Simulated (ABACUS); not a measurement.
The system is Fe.

```
Fe
1.0
     2.43416    0.00000    0.00000
    -1.21708    2.10804    0.00000
     0.00000    0.00000    3.84193
Fe
2
Direct
  0.66667 0.33333 0.75000
  0.33333 0.66667 0.25000
```

This isn't the form of Fe at room conditions, which is bcc.

* Program: ABACUS 3.10.1
* Task: relaxation of cell and atoms
* Functional: r2SCAN
* Potentials or basis: SG15 ONCV 1.2 PBE
* Cutoff: 1415 eV
* Density cutoff: 5660 eV
* Basis: plane waves
* k mesh: 8 × 8 × 4
* Occupations: fermi-dirac, width 0.05 eV
* Spin: collinear spin, ferromagnetic start
* Starting moments: [3.0, 3.0] μB

At the start: pressure 57.2 GPa; volume 9.86 Å³/atom.

Task: How do energy, volume and symmetry change on relaxing?

Result: Over 10 steps the energy falls by 520.3 meV/atom and the volume is 12.30 Å³/atom (+24.7 %); space group P6_3/mmc (No. 194, to 0.05 Å); moment 5.63 μB per cell.

The path:
| step | energy change (eV) | largest force (eV/Å) | pressure (GPa) | volume (Å³) |
| --- | --- | --- | --- | --- |
| 1 | 0.0000 | 0.0000 | 57.17 | 19.71 |
| 2 | -0.6506 | 0.0000 | 35.11 | 21.26 |
| 3 | -1.0117 | 0.0000 | -1.99 | 24.90 |
| 4 | -1.0170 | 0.0000 | -1.97 | 24.79 |
| 5 | -0.6724 | 0.0000 | -14.49 | 28.51 |
| 6 | -1.0229 | 0.0000 | -3.68 | 25.16 |
| 7 | -0.6128 | 0.0000 | 13.82 | 23.39 |
| 8 | -1.0403 | 0.0000 | -1.53 | 24.78 |
| 9 | -1.0405 | 0.0000 | -0.49 | 24.64 |
| 10 | -1.0406 | 0.0000 | -0.15 | 24.59 |

Final structure:
```cif
data_structure
_symmetry_space_group_name_H-M 'P 1'
_symmetry_Int_Tables_number 1
_cell_length_a 2.5394
_cell_length_b 2.5394
_cell_length_c 4.4034
_cell_angle_alpha 90.000
_cell_angle_beta 90.000
_cell_angle_gamma 120.000
_cell_volume 24.59
loop_
_atom_site_label
_atom_site_type_symbol
_atom_site_fract_x
_atom_site_fract_y
_atom_site_fract_z
_atom_site_occupancy
Fe1 Fe 0.66667 0.33333 0.75000 1
Fe2 Fe 0.33333 0.66667 0.25000 1
```

Caveat: the k mesh is coarse (spacing up to 0.41 Å⁻¹), so the values aren't converged; the volume moved by over 15 %; the potentials were made for another functional, which shifts forces and pressure.

The r2SCAN cell relaxation behind this (2 atoms in its input) took 16 min on 4 MPI ranks of Intel Xeon Platinum 8259CL (Skylake/Cascade Lake). The host was shared with other jobs, which can slow a run.
